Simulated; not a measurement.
# GdSi2Rh2 (I4/mmm): notebook

Runs on GdSi2Rh2. Level: PBE. Tasks: relaxation of cell and atoms.

Program: an electronic-structure code. These are calculated values, not measurements. Logs are shortened: lines on timing, memory, paths and dates and some standing lists are left out, and cuts for length are marked.

## (1) The structure

It takes space group I4/mmm (No. 139, tetragonal). The conventional cell has a = 4.054 Å, b = 4.054 Å, c = 10.013 Å, α = 90.00°, β = 90.00°, γ = 90.00°. Around Gd (site symmetry 4/mmm) lie 8 Si at 3.12 Å and 8 Rh at 3.22 Å. Around Rh (site symmetry -4m2) lie 4 Si at 2.39 Å. Around Si (site symmetry 4mm) lie 4 Rh at 2.39 Å and 1 Si at 2.47 Å.

The cell is a database's computed one.

## (2) Relaxation of cell and atoms, PBE, collinear spin, ferromagnetic start, target pressure 20 GPa, at which the enthalpy is minimised

input.yaml

```yaml
crystal:
  lattice:
    - [-2.02712119, 2.02712119, 5.00636848]
    - [2.02712119, -2.02712119, 5.00636848]
    - [2.02712119, 2.02712119, -5.00636848]
  atoms:
    - { symbol: Gd, position: [0.0, 0.0, 0.0], spin: 7.0 }
    - { symbol: Rh, position: [0.25, 0.75, 0.5], spin: 0.6 }
    - { symbol: Rh, position: [0.75, 0.25, 0.5], spin: 0.6 }
    - { symbol: Si, position: [0.37686628, 0.37686628, 0.0] }
    - { symbol: Si, position: [0.62313372, 0.62313372, 0.0] }
hamiltonian:
  xc: pbe
  pseudopotentials: { kind: paw }
magnetization:
  spin_polarized: true
kpoints:
  mp_grid: { grid: [9, 9, 9] }
scf:
  occupations: { method: fermi_dirac, width: 0.05 }
output:
  forces: true
  stress: true
  eigenvalues: true
relax:
  f_tol: 0.01
  max_steps: 40
  cell: { stress_tol: 0.05, p_target: 20.0 }
```

Potentials or basis: built-in PAW.

Command:

```bash
$ dft run input.yaml --threads 2 --pin off --max-ram 5632MiB --backend cpu --events-out ev --progress --plain --runs-dir out
```

The log of the run:

```text
Warning: RAYON_NUM_THREADS=2 ignored (pool sized by the plan → 2); use --threads N
basis.fft_grid_basis auto: the FFT boxes are laid along the combinations [[1, 0, 1], [0, 1, 1], [0, 0, 1]] of the cell's own vectors, 4.054, 4.054 and 5.769 Å long. The dense box has 30×30×40 points. Along the cell's own vectors, as sized, it would have 40×40×40, 1.78 times as many. Of the 16 symmetry operations that the crystal satisfies within crystal.symmetry.tolerance (time reversal apart; of a slab, those that keep its plane) the dense box along the cell's own vectors carries 16, and the one as laid loses 12 of those. basis.fft_grid_basis: typed keeps the cell's own vectors: state it where this run's energies or levels are differenced outside the engine with another run's, or held beside a run that keeps those vectors.
Engine: dft, aarch64-unknown-linux-gnu
Pseudopotentials: kind: paw
Pseudopotential: Gd, paw, valence charge 18, recommended cutoff 420 eV (normal), Gd.paw
Pseudopotential: Rh, paw, valence charge 17, recommended cutoff 420 eV (normal), Rh.paw
Pseudopotential: Si, paw, valence charge 4, recommended cutoff 420 eV (normal), Si.paw
Functional definition: PBE
  parameter kappa = 0.804
  parameter beta = 0.06672455060314922
  exchange = pbe_x(kappa = kappa, mu = beta*pi^2/3)
  correlation = pbe_c(beta = beta)
Crystal: 5 atoms, lattice volume = 82.289 Å³
Basis set: ecut = 420 eV, 1629 PW (Γ), FFT grids on a1+a3, a2+a3, a3, exchange–correlation on 60×60×80 points (8 copies of the dense FFT grid, shifted against one another)
Bands: 41, of which v1, the nominal top of the filled ones, is band 30 counted from 1 (29 counted from 0)
Symmetry: 16 space group operations
Space group: I4/mmm (ITA 139), of the structure as read, at distance tolerance 4.3e-5 Å
Magnetic group: BNS 139.531 (UNI 1191), of the structure as read, at distance tolerance 4.3e-5 Å
k-points: 75 of 729
Non-local potential: Gd, projectors of the file, l = 0: 3, l = 1: 2, l = 2: 2, l = 3: 3
Non-local potential: Rh, projectors of the file, l = 0: 3, l = 1: 2, l = 2: 2, l = 3: 1
Non-local potential: Si, projectors of the file, l = 0: 2, l = 1: 2, l = 2: 2
PAW form: soft (Blöchl's): semilocal exchange-correlation on the pseudo side does not see the compensation charge
PAW one-centre angular grid: Gd, 590 points (default); XC on 64 Gauss nodes
PAW one-centre angular grid: Rh, 590 points (default); XC on 64 Gauss nodes
PAW one-centre angular grid: Si, 110 points (default); XC on 64 Gauss nodes
Initial density: superposition of atomic densities (chi_scale 0.1, normalization cell, long waves kept (reshape's long-wave potential 0.00 eV rms))
Starting moments: Σ|m| = 8.2 μB on 3 of 5 sites
Initial wavefunctions: pseudopotential atomic-orbital guess
Functional: x = pbe(κ = 0.804, μ = 0.2195149727645171), c = pbe(β = 0.06672455060314922)
SCF iter   1: F=—  HF=-23420.276871 eV  |F-HF|=—  |Δ(HF+E_count)|=         —  Δρ=8.49e-2 (↑8.49e-2 ↓6.59e-2)  dr2=2.82e1  dr2_m=1.51e-1  M=7.322 μB ∫|m|=7.438 μB  β_m=0.30  ethr=3.10e-3  ⟨swp⟩=6.6  Hψ=23758  notcnv=0
Mixer restart at iter 1: flushing history
preconditioner: auto → Kerker (q_TF=auto, 2.588 Å⁻¹)  [metal: Δε(μ)=0.010 eV  Ē_g=8.820 eV  σ=0.050 eV  W_gap=0.05  n_scr=32 (ndim 8)  ℏωp=26.5 eV  f_vac=0.000  D(μ)=3.36/eV (n_scr^D=32)]
[... 123 lines left out ...]
Fermi energy:    17.832244 eV
--- Per-component energies (eV) ---
  E_band       = -166.168317
  E_kinetic    = 1655.857333
  E_local      = -6157.912677  (includes V_loc(G=0)·N_el)
  E_nonlocal   = 1046.207090
  E_hartree    = 2429.909165
  E_xc         = -799.097204
  E_vxc        = -919.160240  (∫ρ·V_xc dr)
  E_paw        = -14648.626231  (= ΣΔE_a)
  E_vpaw       = -650.979926  (= ΣTr[D̂ρ^β])
  E_aug_tail   = 0.001794  (compensation charges beyond the density's cutoff)
  E_ewald      = -6941.033875
  E_smearing   = -0.016132  (= −TS)
  E_closure    = 0.000000  (closes the sum)
  Σ components = -23414.710737   (vs F -23414.710737, Δ=0.00e0)
--- Forces (eV/Å), atoms counted from 1 ---
  atom   1  Gd     0.00000000     0.00000000    -0.00000000
  atom   2  Rh    -0.00000000     0.00000000     0.00000000
  atom   3  Rh     0.00000000    -0.00000000    -0.00000000
  atom   4  Si     0.00000000     0.00000000     0.00084146
  atom   5  Si    -0.00000000    -0.00000000    -0.00084146
  max |Σ_I F_I| component: 5.20e-18 eV/Å
--- Stress (GPa, compression-positive) ---
       19.993491       0.000000       0.000000
        0.000000      19.993491       0.000000
        0.000000      -0.000000      19.997283
  P = ⅓ Tr σ = 19.9948 GPa (199.948 kbar)
--- Band table (eV; the first three rows and the last of 150) ---
  k-point 0 ↑: bands = ["-61.0431", "-60.9923", "-29.1272", "-29.1272", "-28.9286", "-28.8659", "-28.8659", "-28.8654", "-26.6618", "-4.1660", "-4.1213", "-4.1213", "6.5516", "9.6907", "11.0110", "12.6546", "12.6791", "12.6791", "13.6714", "13.7446", "13.7446", "13.7827", "13.7974", "13.9517", "13.9517", "14.9408", "15.2343", "15.2343", "15.7591", "15.8343", "16.5840", "16.8789", "16.8789", "16.9774", "18.0563", "20.2744", "20.2744", "20.5989", "22.0359", "22.8465", "24.2946"]
  k-point 1 ↑: bands = ["-61.0401", "-60.9952", "-29.1315", "-29.0940", "-28.9247", "-28.9015", "-28.8691", "-28.8627", "-26.6597", "-4.1618", "-4.1502", "-4.1411", "6.8104", "9.7935", "11.2609", "12.3519", "12.8481", "12.9108", "13.6573", "13.7351", "13.7412", "13.7511", "13.8084", "13.9240", "13.9375", "14.2917", "14.9870", "15.5356", "15.8223", "15.8417", "16.2897", "16.3415", "16.9372", "16.9978", "18.4119", "18.6519", "20.7577", "21.4463", "22.5292", "23.3495", "24.0054"]
  k-point 2 ↑: bands = ["-61.0325", "-61.0027", "-29.1424", "-29.0095", "-28.9909", "-28.9149", "-28.8781", "-28.8549", "-26.6547", "-4.2140", "-4.1910", "-4.1516", "7.4287", "10.0340", "11.5550", "12.2142", "13.3039", "13.3710", "13.5008", "13.5296", "13.7259", "13.7656", "13.8260", "13.9068", "13.9071", "14.0122", "14.0176", "15.2338", "15.5099", "15.8210", "15.8428", "15.9656", "16.8835", "17.1886", "17.9466", "18.7397", "21.8277", "21.8648", "22.6175", "23.0551", "24.1371"]
  k-point 74 ↓: bands = ["-61.0269", "-60.9791", "-29.1053", "-29.1046", "-28.9137", "-28.8596", "-28.8588", "-28.8524", "-23.6038", "-2.0533", "-1.9327", "-1.8894", "7.7466", "8.5802", "11.4729", "12.6633", "12.6796", "12.8455", "13.7621", "14.2281", "14.6820", "14.9632", "16.5148", "16.8425", "17.1060", "18.2338", "18.3459", "18.8006", "18.9395", "18.9428", "19.0044", "19.0135", "19.1989", "19.3175", "19.9930", "21.0708", "21.7844", "21.8736", "22.3934", "23.0765", "23.9272"]
--- Relaxed structure (6 steps of the walk, 6 accepted, 1 SCFs on fresh bases) ---
  F+E_penalty+E_count = -23414.71073674 eV   max|allowed force component| = 8.415e-4 eV/Å   (the final SCF, on the basis selected at the relaxed cell)
  cell:  # Å, volume = 75.0995 Å³
    - [-1.967753652148835, 1.967753652148835, 4.848817824673879]
    - [1.967753652148835, -1.967753652148835, 4.848817824673879]
    - [1.967753652148835, 1.967753652148835, -4.848817824673879]
  atoms:
    - { symbol: Gd, position: [-1.3860134210311318e-19, -1.3860134210311318e-19, -5.938008152546724e-37] }
    - { symbol: Rh, position: [0.25000000000000006, 0.75, 0.5] }
    - { symbol: Rh, position: [0.75, 0.25000000000000006, 0.5] }
    - { symbol: Si, position: [0.38051018774411566, 0.38051018774411566, 8.800634104336707e-36] }
    - { symbol: Si, position: [0.6194898122558843, 0.6194898122558843, 2.1865358300044552e-35] }
```

Wall time 3 min (2 threads of Arm Neoverse V1, shared host); peak memory 0.65 GiB.

Results:

* Free energy: -23414.7107 eV
* Relaxed volume: 15.02 Å³/atom
* Relaxed cell: a = 5.591 Å, b = 5.591 Å, c = 5.591 Å, α = 138.78°, β = 138.78°, γ = 59.70°
* Space group after relaxing (to 0.05 Å): I4/mmm (No. 139)
* Energy change on relaxing (the enthalpy is what falls): +91.9 meV/atom
* Ionic steps: 7
* Pressure after relaxing: 20.0 GPa
* Band gap on the k mesh: none (metal or under the smearing width)
* Net moment: 7.11 μB per cell
* Absolute moment: 7.15 μB per cell
* Site moments: Gd +6.96; Rh +0.02; Si -0.00 μB

Step by step:
| step | energy change (eV) | largest force (eV/Å) | volume (Å³) |
| --- | --- | --- | --- |
| 1 | 0.0000 | 0.1586 | 82.29 |
| 2 | 0.9592 | 0.0781 | 71.99 |
| 3 | 0.4019 | 0.1073 | 75.56 |
| 4 | 0.4534 | 0.0470 | 75.13 |
| 5 | 0.4529 | 0.0420 | 75.13 |
| 6 | 0.4565 | 0.0001 | 75.10 |
| 7 | 0.4595 | 0.0008 | 75.10 |

Final structure:
```xyz
5
Lattice="-1.9678 1.9678 4.8488 1.9678 -1.9678 4.8488 1.9678 1.9678 -4.8488" Properties=species:S:1:pos:R:3 pbc="T T T"
Gd    0.0000    0.0000    0.0000
Rh    1.9678    0.0000    2.4244
Rh    0.0000    1.9678    2.4244
Si    0.0000    0.0000    3.6900
Si    0.0000    0.0000    6.0076
```

Caveat: the plane-wave basis is chosen anew once the cell has moved, so the energies of steps on either side of that aren't comparable; spin-orbit coupling is left out, which moves the levels of the heavy elements; without U or exact exchange the f levels are misplaced, which can shift volumes. The state reached can hang on the start; a lower one may exist.

## (3) Relaxation of cell and atoms, PBE, collinear spin, ferromagnetic start, target pressure 30 GPa, at which the enthalpy is minimised

input.yaml: that of step 2 with these lines changed.

```diff
@@ -24,2 +24,6 @@
   eigenvalues: true
+  write_density: true
+  write_potential: true
+  elf: true
+  volumetric_format: npy
 relax:
@@ -27,2 +31,2 @@
   max_steps: 40
-  cell: { stress_tol: 0.05, p_target: 20.0 }
+  cell: { stress_tol: 0.05, p_target: 30.0 }
```

Potentials or basis: built-in PAW.

Command:

```bash
$ dft run input.yaml --threads 2 --pin off --max-ram 5632MiB --backend cpu --events-out ev --progress --plain --runs-dir out
```

Wall time 3.4 min (2 threads of Arm Neoverse V1, shared host); peak memory 0.68 GiB.

The run converged. Its results:

| Item | Value |
| --- | --- |
| Free energy | -23414.2672 eV |
| Relaxed volume | 14.45 Å³/atom |
| Relaxed cell | a = 5.518 Å, b = 5.518 Å, c = 5.518 Å, α = 138.78°, β = 138.78°, γ = 59.71° |
| Space group after relaxing (to 0.05 Å) | I4/mmm (No. 139) |
| Energy change on relaxing (the enthalpy is what falls) | +180.6 meV/atom |
| Ionic steps | 7 |
| Pressure after relaxing | 30.0 GPa |
| Band gap on the k mesh | none (metal or under the smearing width) |
| Net moment | 7.08 μB per cell |
| Absolute moment | 7.13 μB per cell |
| Site moments | Gd +6.95; Rh +0.01; Si -0.00 μB |

Step by step:
| step | energy change (eV) | largest force (eV/Å) | volume (Å³) |
| --- | --- | --- | --- |
| 1 | 0.0000 | 0.1586 | 82.29 |
| 2 | 1.0882 | 0.1762 | 71.30 |
| 3 | 0.8665 | 0.1316 | 72.42 |
| 4 | 0.8969 | 0.0619 | 72.25 |
| 5 | 0.8951 | 0.0089 | 72.26 |
| 6 | 0.8988 | 0.0007 | 72.24 |
| 7 | 0.9031 | 0.0004 | 72.24 |

Final structure:
```yaml
crystal:
  lattice:
    - [-1.94250, 1.94250, 4.78608]
    - [1.94250, -1.94250, 4.78608]
    - [1.94250, 1.94250, -4.78608]
  atoms:
    - { symbol: Gd, position: [0.00000, 0.00000, 0.00000] }
    - { symbol: Rh, position: [0.25000, 0.75000, 0.50000] }
    - { symbol: Rh, position: [0.75000, 0.25000, 0.50000] }
    - { symbol: Si, position: [0.38150, 0.38150, 0.00000] }
    - { symbol: Si, position: [0.61850, 0.61850, 0.00000] }
```

Levels at points of the mesh, in eV from the Fermi level:
Spin up:
| k point | band 32 | band 33 | band 34 | band 35 | band 36 | band 37 |
| --- | --- | --- | --- | --- | --- | --- |
| (0.00, 0.00, 0.00) | -0.96 | -0.96 | -0.92 | 0.33 | 2.51 | 2.51 |
Spin down:
| k point | band 24 | band 25 | band 26 | band 27 | band 28 | band 29 | band 30 | band 31 |
| --- | --- | --- | --- | --- | --- | --- | --- | --- |
| (0.00, 0.00, 0.00) | -1.19 | -0.73 | -0.73 | -0.54 | 0.36 | 0.75 | 0.75 | 1.23 |

Caveat: the plane-wave basis is chosen anew once the cell has moved, so the energies of steps on either side of that aren't comparable; spin-orbit coupling is left out, which moves the levels of the heavy elements; without U or exact exchange the f levels are misplaced, which can shift volumes.
